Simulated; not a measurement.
Cell and atoms are relaxed with the symmetry kept. Start:

```
Cd Te S
1.0
     4.43116    0.00000    0.00000
    -2.21558    3.83750    0.00000
     0.00000    0.00000    7.27417
Cd Te S
2 1 1
Direct
  0.66667 0.33333 0.47300
  0.00000 0.00000 0.02394
  0.00000 0.00000 0.63018
  0.66667 0.33333 0.12088
```

Level of theory: DFT LDA, scalar-relativistic, plane waves, PAW.

Cutoff 420 eV; k points 12×12×6 on the computed 4-atom cell (Γ-centred); Gaussian smearing, width 0.10 eV; no spin polarisation.

Question: What does it relax to?

Answer: The volume drops by 2.74 Å³/atom to 28.18 Å³/atom, and the energy falls by 38.4 meV/atom. Final structure:
Space group P3m1 (No. 156). a = 4.293 Å, b = 4.293 Å, c = 7.062 Å, α = 90.00°, β = 90.00°, γ = 120.00°
| atom | site | symmetry | x | y | z |
| --- | --- | --- | --- | --- | --- |
| Cd | 1c | 3m. | 0.6667 | 0.3333 | 0.4720 |
| Cd | 1a | 3m. | 0.0000 | 0.0000 | 0.0249 |
| Te | 1a | 3m. | 0.0000 | 0.0000 | 0.6314 |
| S | 1c | 3m. | 0.6667 | 0.3333 | 0.1197 |

Course of the relaxation (steps run on the plane waves of an earlier cell, and the basis is chosen afresh near the end, so energy and pressure can step there; trial steps that raised the energy were taken back; energies are free energies):

```json
{"step": "1", "E − E_final (meV/atom)": "38.4", "largest force component (eV/Å)": "0.101", "P (GPa)": "-4.11", "V (Å³/atom)": "30.92"}
{"step": "2", "E − E_final (meV/atom)": "13.3", "largest force component (eV/Å)": "0.428", "P (GPa)": "2.80", "V (Å³/atom)": "26.99"}
{"step": "3", "E − E_final (meV/atom)": "0.0", "largest force component (eV/Å)": "0.033", "P (GPa)": "-0.44", "V (Å³/atom)": "28.39"}
{"step": "4", "E − E_final (meV/atom)": "-0.4", "largest force component (eV/Å)": "0.005", "P (GPa)": "-0.04", "V (Å³/atom)": "28.18"}
{"step": "5", "E − E_final (meV/atom)": "0.0", "largest force component (eV/Å)": "0.005", "P (GPa)": "-0.04", "V (Å³/atom)": "28.18"}
```

The LDA cell relaxation behind this (4 atoms in its input) needed 3.7 min on one thread (processor not recorded). The program was a development build.
